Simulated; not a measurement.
# CaF2 (Fm-3m), clamped-ion strain scan

The calculation used DFT PBEsol, scalar-relativistic, plane waves, PAW. The runs took a 420 eV cutoff, a Γ-centred 8×8×8 mesh and Gaussian smearing (0.05 eV). No spin polarisation. Energies are free energies at this smearing, counted from the undisturbed cell; pressure is positive in compression.

Reference structure (as given, not relaxed at this level; it stands at -1.9 GPa):

```
Ca F
1.0
     0.00000    2.73125    2.73125
     2.73125    0.00000    2.73125
     2.73125    2.73125    0.00000
Ca F
1 2
Direct
  0.00000 0.00000 0.00000
  0.25000 0.25000 0.25000
  0.75000 0.75000 0.75000
```

The cell is strained by ε times the Voigt pattern (0, 0, 0, 1, 0, 0) (xx, yy, zz, yz, xz, xy; engineering shear) with fractional coordinates fixed.

```csv
ε,ΔE (meV/atom),"stress summed along the pattern (GPa, tension positive)",pressure (GPa),gap on the mesh (eV)
-0.0400,2.3,-1.41,-1.7,7.12
-0.0200,0.6,-0.70,-1.9,7.11
0.0000,0.0,0.00,-1.9,7.11
0.0050,0.0,0.18,-1.9,7.11
0.0100,0.2,0.35,-1.9,7.11
0.0150,0.4,0.53,-1.9,7.11
0.0250,?,0.88,-1.8,?
0.0300,1.3,?,-1.8,?
0.0350,1.8,1.24,-1.8,7.12
```

By symmetry 0.0400 repeats -0.0400, -0.0300 repeats 0.0300, 0.0200 repeats -0.0200, -0.0100 repeats 0.0100 in energy; the slope of the energy along the path changes sign there.

Problem. Give the withheld values.

Solution. ΔE (meV/atom) at ε = 0.0250: 0.9; gap on the mesh (eV) at ε = 0.0250: 7.11; stress summed along the pattern (GPa, tension positive) at ε = 0.0300: 1.06; gap on the mesh (eV) at ε = 0.0300: 7.12.

Run times: 9 of the runs behind this (PBEsol single point; inputs of 3 atoms) took 1.6 to 3.2 s of wall time each (median 2.3 s), on one thread (processor not recorded). Launch command: `dft run input.yaml --threads 1 --pin off --max-ram 1228MiB --backend cpu --events-out ev --progress --plain --runs-dir out`. The program was a development build.
